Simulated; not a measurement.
# BeCr3 (P1): convergence with scf convergence dr2 threshold

Aim: find how far scf convergence dr2 threshold must go before the results for BeCr3 settle, at PBE. This setting moves, with any that are tied to it; all else stays.

Everything below comes from runs of the program. Logs are shortened: lines on timing, memory, paths and dates and some standing lists are left out, and cuts for length are marked.

## (1) The cell of the first run

The typed cell holds 4 atoms: a = 3.511 Å, b = 3.511 Å, c = 3.511 Å, α = 90.00°, β = 90.00°, γ = 90.00°.

The cell comes from a database or a generator and needn't be the stable form of this composition.

The cell isn't the ideal one: atoms moved at random, drawn with an rms of 0.05 Å.

## (2) With scf convergence dr2 threshold 0.01

File input.yaml:

```yaml
crystal:
  lattice:
    - [3.511214, 0.0, 0.0]
    - [0.0, 3.511214, 0.0]
    - [0.0, 0.0, 3.511214]
  atoms:
    - { symbol: Cr, position: [0.509718, 0.510387, -0.003034], spin: 3.0 }
    - { symbol: Cr, position: [0.497422, -0.007433, 0.509866], spin: 3.0 }
    - { symbol: Cr, position: [0.013672, 0.489725, 0.506291], spin: 3.0 }
    - { symbol: Be, position: [-0.004244, 0.004, -0.007165] }
hamiltonian:
  xc: pbe
  pseudopotentials: { kind: paw }
magnetization:
  spin_polarized: true
kpoints:
  mp_grid: { grid: [6, 6, 6] }
scf:
  occupations: { method: methfessel_paxton, width: 0.05 }
  convergence: { dr2_threshold: 0.01 }
output:
  forces: true
  stress: true
  eigenvalues: true
```

Potentials or basis: built-in PAW.

Launch:

```
> dft run input.yaml --threads 2 --pin off --max-ram 5632MiB --backend cpu --events-out ev --progress --plain --runs-dir out
```

It took 29 s on 2 threads of Arm Neoverse V2, shared host; peak memory 0.56 GiB.

Results:

- Free energy: -10225.4227 eV
- Pressure: -0.1 GPa
- Largest force: 0.714 eV/Å
- Band gap on the k mesh: none (metal or under the smearing width)
- Net moment: 0.00 μB per cell
- Absolute moment: 0.00 μB per cell

## (3) With scf convergence dr2 threshold 0.001

Changes to input.yaml since step 2:

```diff
@@ -19,3 +19,3 @@
   occupations: { method: methfessel_paxton, width: 0.05 }
-  convergence: { dr2_threshold: 0.01 }
+  convergence: { dr2_threshold: 0.001 }
 output:
```

Potentials or basis: built-in PAW.

Launch:

```
> dft run input.yaml --threads 2 --pin off --max-ram 5632MiB --backend cpu --events-out ev --progress --plain --runs-dir out
```

Wall time 29 s (2 threads of Arm Neoverse V2, shared host); peak memory 0.56 GiB.

What came out:

```yaml
Free_energy: -10225.4227 eV
Pressure: -0.1 GPa
Largest_force: 0.714 eV/Å
Band_gap_on_the_k_mesh: none (metal or under the smearing width)
Net_moment: 0.00 μB per cell
Absolute_moment: 0.00 μB per cell
```

## (4) With scf convergence dr2 threshold 0.0001

Changes to input.yaml since step 3:

```diff
@@ -19,3 +19,3 @@
   occupations: { method: methfessel_paxton, width: 0.05 }
-  convergence: { dr2_threshold: 0.001 }
+  convergence: { dr2_threshold: 0.0001 }
 output:
```

Launch:

```
> dft run input.yaml --threads 2 --pin off --max-ram 5632MiB --backend cpu --events-out ev --progress --plain --runs-dir out
```

Run time: 28 s. Hardware: 2 threads of Arm Neoverse V2, shared host; peak memory 0.56 GiB.

What came out:

- Free energy: -10225.4227 eV
- Pressure: -0.1 GPa
- Largest force: 0.714 eV/Å
- Band gap on the k mesh: none (metal or under the smearing width)
- Net moment: 0.00 μB per cell
- Absolute moment: 0.00 μB per cell

## (5) With scf convergence dr2 threshold 1e-05

Changes to input.yaml since step 4:

```diff
@@ -19,3 +19,3 @@
   occupations: { method: methfessel_paxton, width: 0.05 }
-  convergence: { dr2_threshold: 0.0001 }
+  convergence: { dr2_threshold: 1.0e-05 }
 output:
```

Launch:

```
> dft run input.yaml --threads 2 --pin off --max-ram 5632MiB --backend cpu --events-out ev --progress --plain --runs-dir out
```

Run time: 30 s. Hardware: 2 threads of Arm Neoverse V2, shared host; peak memory 0.56 GiB.

Results:

```yaml
Free_energy: -10225.4227 eV
Pressure: -0.1 GPa
Largest_force: 0.714 eV/Å
Band_gap_on_the_k_mesh: none (metal or under the smearing width)
Net_moment: 0.00 μB per cell
Absolute_moment: 0.00 μB per cell
```

## (6) With scf convergence dr2 threshold 1e-06

Changes to input.yaml since step 5:

```diff
@@ -19,3 +19,3 @@
   occupations: { method: methfessel_paxton, width: 0.05 }
-  convergence: { dr2_threshold: 1.0e-05 }
+  convergence: { dr2_threshold: 1.0e-06 }
 output:
```

Potentials or basis: built-in PAW.

Launch:

```
> dft run input.yaml --threads 2 --pin off --max-ram 5632MiB --backend cpu --events-out ev --progress --plain --runs-dir out
```

Wall time 29 s (2 threads of Arm Neoverse V2, shared host); peak memory 0.56 GiB.

It converged, with:

| Quantity | Value |
| --- | --- |
| Free energy | -10225.4227 eV |
| Pressure | -0.1 GPa |
| Largest force | 0.714 eV/Å |
| Band gap on the k mesh | none (metal or under the smearing width) |
| Net moment | 0.00 μB per cell |
| Absolute moment | 0.00 μB per cell |

## (7) With scf convergence dr2 threshold 1e-07

Changes to input.yaml since step 6:

```diff
@@ -19,3 +19,3 @@
   occupations: { method: methfessel_paxton, width: 0.05 }
-  convergence: { dr2_threshold: 1.0e-06 }
+  convergence: { dr2_threshold: 1.0e-07 }
 output:
```

Launch:

```
> dft run input.yaml --threads 2 --pin off --max-ram 5632MiB --backend cpu --events-out ev --progress --plain --runs-dir out
```

Run time: 25 s. Hardware: 2 threads of Arm Neoverse V2, shared host; peak memory 0.56 GiB.

It converged, with:

```yaml
Free_energy: -10225.4227 eV
Pressure: -0.1 GPa
Largest_force: 0.714 eV/Å
Band_gap_on_the_k_mesh: none (metal or under the smearing width)
Net_moment: 0.00 μB per cell
Absolute_moment: 0.00 μB per cell
```

## (8) With scf convergence dr2 threshold 1e-09

Changes to input.yaml since step 7:

```diff
@@ -19,3 +19,3 @@
   occupations: { method: methfessel_paxton, width: 0.05 }
-  convergence: { dr2_threshold: 1.0e-07 }
+  convergence: { dr2_threshold: 1.0e-09 }
 output:
```

Launch:

```
> dft run input.yaml --threads 2 --pin off --max-ram 5632MiB --backend cpu --events-out ev --progress --plain --runs-dir out
```

It took 26 s on 2 threads of Arm Neoverse V2, shared host; peak memory 0.56 GiB.

Results (log left out):

```
Free energy            : -10225.4227 eV
Pressure               : -0.1 GPa
Largest force          : 0.714 eV/Å
Band gap on the k mesh : none (metal or under the smearing width)
Net moment             : 0.00 μB per cell
Absolute moment        : 0.00 μB per cell
```

## (9) With scf convergence dr2 threshold 1e-11

Changes to input.yaml since step 8:

```diff
@@ -19,3 +19,3 @@
   occupations: { method: methfessel_paxton, width: 0.05 }
-  convergence: { dr2_threshold: 1.0e-09 }
+  convergence: { dr2_threshold: 1.0e-11 }
 output:
```

Potentials or basis: built-in PAW.

Launch:

```
> dft run input.yaml --threads 2 --pin off --max-ram 5632MiB --backend cpu --events-out ev --progress --plain --runs-dir out
```

What it wrote:

```text
Warning: RAYON_NUM_THREADS=2 ignored (pool sized by the plan → 2); use --threads N
Engine: dft, aarch64-unknown-linux-gnu
Pseudopotentials: kind: paw
Pseudopotential: Cr, paw, valence charge 14, recommended cutoff 420 eV (normal), Cr.paw
Pseudopotential: Be, paw, valence charge 2, recommended cutoff 420 eV (normal), Be.paw
Functional definition: PBE
  parameter kappa = 0.804
  parameter beta = 0.06672455060314922
  exchange = pbe_x(kappa = kappa, mu = beta*pi^2/3)
  correlation = pbe_c(beta = beta)
Crystal: 4 atoms, lattice volume = 43.288 Å³
Basis set: ecut = 420 eV, 847 PW (Γ), exchange–correlation on 48×48×48 points (8 copies of the dense FFT grid, shifted against one another)
Bands: 32, of which v1, the nominal top of the filled ones, is band 22 counted from 1 (21 counted from 0)
Symmetry: 1 space group operations
Space group: P1 (ITA 1), of the structure as read, at distance tolerance 3.5e-5 Å
Magnetic group: BNS 1.1 (UNI 1), of the structure as read, at distance tolerance 3.5e-5 Å
k-points: 112 of 216 (time reversal used)
Non-local potential: Cr, projectors of the file, l = 0: 3, l = 1: 2, l = 2: 3, l = 3: 1
Non-local potential: Be, projectors of the file, l = 0: 2, l = 1: 2, l = 2: 1
PAW form: soft (Blöchl's): semilocal exchange-correlation on the pseudo side does not see the compensation charge
PAW one-centre angular grid: Cr, 590 points (default); XC on 64 Gauss nodes
PAW one-centre angular grid: Be, 110 points (default); XC on 64 Gauss nodes
Initial density: superposition of atomic densities (chi_scale 0.1, normalization cell)
Starting moments: Σ|m| = 9 μB on 3 of 4 sites
Initial wavefunctions: pseudopotential atomic-orbital guess
Functional: x = pbe(κ = 0.804, μ = 0.2195149727645171), c = pbe(β = 0.06672455060314922)
SCF iter   1: F=—  HF=-10235.956603 eV  |F-HF|=—  |Δ(HF+E_count)|=         —  Δρ=3.09e-1 (↑3.09e-1 ↓1.20e-1)  dr2=2.30e1  dr2_m=1.63e1  M=0.626 μB ∫|m|=0.680 μB  β_m=0.30  ethr=3.10e-3  ⟨swp⟩=5.3  Hψ=26076  notcnv=0
Mixer restart at iter 1: flushing history
preconditioner: auto → Kerker (q_TF=auto, 2.736 Å⁻¹)  [metal: Δε(μ)=0.007 eV  Ē_g=6.150 eV  σ=0.050 eV  W_gap=0.08  n_scr=18 (ndim 8)  ℏωp=25.2 eV  f_vac=0.000  D(μ)=2.02/eV (n_scr^D=18)]
spin=Collinear: Kerker preconditioning applied to the charge; magnetization (m = ρ↑ − ρ↓) channel mixes plain (no charge-response kernel on spin).
[... 17 lines left out ...]
SCF iter  17: F=—  HF=-10225.422652 eV  |F-HF|=—  |Δ(HF+E_count)|=  2.18e-10  S|Δr|=    0.00e0  Δρ=9.04e-7 (↑6.70e-7 ↓9.04e-7)  dr2=5.34e-10  dr2_m=1.17e-10  M=-0.000 μB ∫|m|=0.000 μB  β_m=0.95  ethr=8.74e-12  ⟨swp⟩=1.7  Hψ=7688  notcnv=0  defer=320
SCF iter  18: F=—  HF=-10225.422652 eV  |F-HF|=—  |Δ(HF+E_count)|=  1.38e-10  S|Δr|=    0.00e0  Δρ=9.65e-7 (↑9.65e-7 ↓5.13e-7)  dr2=7.45e-10  dr2_m=4.64e-11  M=-0.000 μB ∫|m|=0.000 μB  β_m=0.95  ethr=1.21e-12  ⟨swp⟩=2.0  Hψ=11143  notcnv=0  defer=320
SCF iter  19: F=—  HF=-10225.422652 eV  |F-HF|=—  |Δ(HF+E_count)|=  6.73e-11  S|Δr|=    0.00e0  Δρ=7.43e-7 (↑5.51e-7 ↓7.43e-7)  dr2=8.32e-10  dr2_m=1.46e-11  M=-0.000 μB ∫|m|=0.000 μB  β_m=0.84  ethr=1.21e-12  ⟨swp⟩=2.1  Hψ=10722  notcnv=0  defer=320
SCF iter  20: F=—  HF=-10225.422652 eV  |F-HF|=—  |Δ(HF+E_count)|=  3.64e-11  S|Δr|=    0.00e0  Δρ=2.17e-7 (↑1.48e-7 ↓2.17e-7)  dr2=6.16e-11  dr2_m=2.73e-12  M=-0.000 μB ∫|m|=0.000 μB  β_m=0.92  ethr=1.21e-12  ⟨swp⟩=1.1  Hψ=6890  notcnv=0  defer=320
SCF iter  21: F=—  HF=-10225.422652 eV  |F-HF|=—  |Δ(HF+E_count)|=  1.82e-12  S|Δr|=    0.00e0  Δρ=1.13e-7 (↑1.13e-7 ↓9.89e-8)  dr2=2.31e-11  dr2_m=2.75e-13  M=-0.000 μB ∫|m|=0.000 μB  β_m=0.80  ethr=1.00e-12  ⟨swp⟩=1.0  Hψ=6848  notcnv=0  defer=320
SCF iter  22: F=-10225.422652 eV  HF=-10225.422652 eV  |F-HF|=1.82e-12  |Δ(HF+E_count)|=    0.00e0  S|Δr|=    0.00e0  Δρ=3.10e-8 (↑2.08e-8 ↓3.10e-8)  dr2=1.34e-12  dr2_m=2.59e-14  M=-0.000 μB ∫|m|=0.000 μB  ethr=1.00e-12  ⟨swp⟩=9.1  Hψ=25499  notcnv=0
SCF 1 converged in 22 iterations: F = -10225.422652 eV  dr2 = 1.34e-12
WARN: the starting moments were not kept: the SCF closed with an absolute magnetisation of 7.2e-7 μB, where they sum to 9 μB in size (3 sites). That is at most 0.1 of that sum. Measured as dr2_m measures the in/out step, that magnetisation stands 2.3e-13 eV from none, at or under the dr2_threshold of 1.0e-11 eV: it is no larger than a step whose dr2_m would equal this threshold. The system may hold no moment; this SCF shows only that its start led to no more than that. To try another start: raise the starting moments (crystal.atoms[].spin, magnetization.per_species, magnetization.initial_magnetization, or on a non-collinear deck that types none of these the spinor_matrix: blocks that start its atoms; where the total moment is fixed, keep their sum and leave initial_magnetization as it is; typed ones take the place of any that the run laid by itself, positive ones on a crystal's lanthanoids without a Hubbard term where scf.initial_density.shell_occupations: [] is typed) or, if the notice of its spin-set hold's release reads "site moments contracting" or "site moments show no strong build", lengthen the hold (scf.mixing.spin_hold: { on: { confirm: 4 } }). Each may lead to a state that holds a moment. A second SCF, from the converged charge density, with the starting moments and any scf.initial_density.shell_occupations laid on it anew, would have followed, and was not run: the deck does not ask for one (magnetization.retry_lost_moments is false, the default). To let it run, set magnetization.retry_lost_moments: true and run the deck again, where that key's refused combinations let it; where memory then withholds it, that run's warning says so.
this state was not tested for a lower state beside it, because cold or Methfessel-Paxton smearing, or corrected tetrahedra, fill the levels in a way that the test cannot read (fill_not_monotonic; see scf.lower_state_search)
SCF converged after 22 iterations
Magnetization: -0.0000 μB (22.0000 up, 22.0000 down)
Absolute magnetization: 0.0000 μB (∫|ρ↑−ρ↓|, with the PAW one-centre terms)
Spin contamination: 0.0000 ħ² per cell (⟨S²⟩ above its minimum at these occupations)
Per-site moments (μB) at R_I (Å): [(1.523532068278429e-8, 0.9928667745352521), (1.55651248329893e-7, 0.9928667745352521), (-4.196913776167821e-7, 0.9960938617769379), (3.1992339469847475e-9, 0.9960938617769379)]
Free energy (F): -10225.422652 eV
Harris-Foulkes:  -10225.422652 eV  (|F-HF|=1.82e-12)
Internal energy: -10225.422818 eV  (E = F + TS)
E sigma→0 (E₀):  -10225.422693 eV
Entropy (-TS):   0.000166 eV (0.042 meV/atom)
Fermi energy:    16.811146 eV
Step filling:    the computed levels leave a gap of 0.0041 eV = 0.1 smearing widths at the electron count; against every level under it full and every level over it empty, smearing changes F+E_penalty+E_count by -0.028 meV and its σ→0 estimate by -0.070 meV
--- Per-component energies (eV) ---
  E_band       = -511.386696
  E_kinetic    = 1052.939757
  E_local      = -4247.499470  (includes V_loc(G=0)·N_el)
  E_nonlocal   = 242.505189
  E_hartree    = 1860.080003
  E_xc         = -440.057272
  E_vxc        = -557.034367  (∫ρ·V_xc dr)
  E_paw        = -3646.003293  (= ΣΔE_a)
  E_vpaw       = -722.458985  (= ΣTr[D̂ρ^β])
  E_aug_tail   = 0.001181  (compensation charges beyond the density's cutoff)
  E_ewald      = -5047.388914
  E_smearing   = 0.000166  (= −TS)
  E_closure    = -0.000000  (closes the sum)
  Σ components = -10225.422652   (vs F -10225.422652, Δ=0.00e0)
--- Forces (eV/Å), atoms counted from 1 ---
  atom   1  Cr    -0.24680430    -0.56800580     0.35538898
  atom   2  Cr     0.34771316     0.25137875    -0.47902195
  atom   3  Cr    -0.32824978     0.43323601    -0.30456590
  atom   4  Be     0.22734116    -0.11660920     0.42819899
  max |Σ_I F_I| component: 2.40e-7 eV/Å
--- Stress (GPa, compression-positive) ---
       -0.270174       0.178150      -0.034025
        0.178150       0.092082      -0.174131
       -0.034025      -0.174131      -0.162353
  P = ⅓ Tr σ = -0.1135 GPa (-1.135 kbar)
--- Band table (eV; the first three rows and the last of 224) ---
  k-point 0 ↑: bands = ["-54.8599", "-54.6117", "-54.6041", "-26.4744", "-26.4672", "-26.4613", "-25.9941", "-25.9880", "-25.9857", "-25.7252", "-25.7224", "-25.7131", "8.4442", "11.8203", "13.7899", "13.8069", "13.9027", "13.9108", "13.9165", "17.4109", "17.4308", "17.4561", "18.4462", "18.4831", "18.5790", "18.7568", "18.7971", "19.5143", "19.7925", "19.8066", "19.8153", "27.1341"]
  k-point 1 ↑: bands = ["-54.8452", "-54.6237", "-54.6064", "-26.4470", "-26.4389", "-26.4187", "-26.0154", "-25.9981", "-25.9784", "-25.7772", "-25.7440", "-25.7319", "8.8005", "12.0505", "13.5613", "13.9660", "13.9924", "14.0665", "14.1378", "16.8200", "16.8263", "17.2896", "17.8445", "18.4164", "18.5029", "18.6460", "18.7137", "19.2192", "19.8070", "20.5417", "20.5531", "27.1907"]
  k-point 2 ↑: bands = ["-54.8077", "-54.6606", "-54.6065", "-26.3818", "-26.3713", "-26.2988", "-26.0543", "-26.0318", "-25.9781", "-25.9187", "-25.7810", "-25.7698", "9.7970", "12.3589", "12.9943", "14.1951", "14.2391", "14.3153", "14.8837", "16.2207", "16.2410", "16.9208", "16.9628", "17.6995", "17.9636", "18.0250", "18.4329", "18.7999", "19.8133", "22.2375", "22.2699", "26.8477"]
  k-point 111 ↓: bands = ["-54.6939", "-54.6913", "-54.6838", "-26.7384", "-26.4031", "-26.4008", "-26.3996", "-25.7508", "-25.7456", "-25.7416", "-25.7384", "-25.7323", "11.5346", "13.4245", "13.4294", "13.4332", "15.7892", "15.8261", "15.8333", "16.0124", "16.0358", "16.0676", "17.3185", "17.3346", "17.3643", "17.8319", "18.0220", "18.0479", "19.4495", "19.4671", "19.4686", "23.4036"]
```

Wall time 27 s (2 threads of Arm Neoverse V2, shared host); peak memory 0.56 GiB.

What came out:

```
Free energy            : -10225.4227 eV
Pressure               : -0.1 GPa
Largest force          : 0.714 eV/Å
Band gap on the k mesh : none (metal or under the smearing width)
Net moment             : 0.00 μB per cell
Absolute moment        : 0.00 μB per cell
```

## (10) Result

```tsv
scf convergence dr2 threshold	energy less the tightest run, at zero smearing (meV/atom)	SCF cycles	CPU time (s)	peak memory (GiB)
0.01	0.00	18	57	0.56
0.001	0.00	18	55	0.56
0.0001	0.00	18	54	0.56
1e-05	0.00	18	57	0.56
1e-06	0.00	19	57	0.56
1e-07	0.00	19	50	0.56
1e-09	0.00	19	50	0.56
1e-11	0.00	22	52	0.56
```

Against the tightest run, the energy stays within 1 meV/atom from 0.01 on. The tightest run that finished is the yardstick and may itself not be fully converged.

Caveats: the starting moments collapsed, and a magnetic state may lie lower; the starting moments weren't kept.
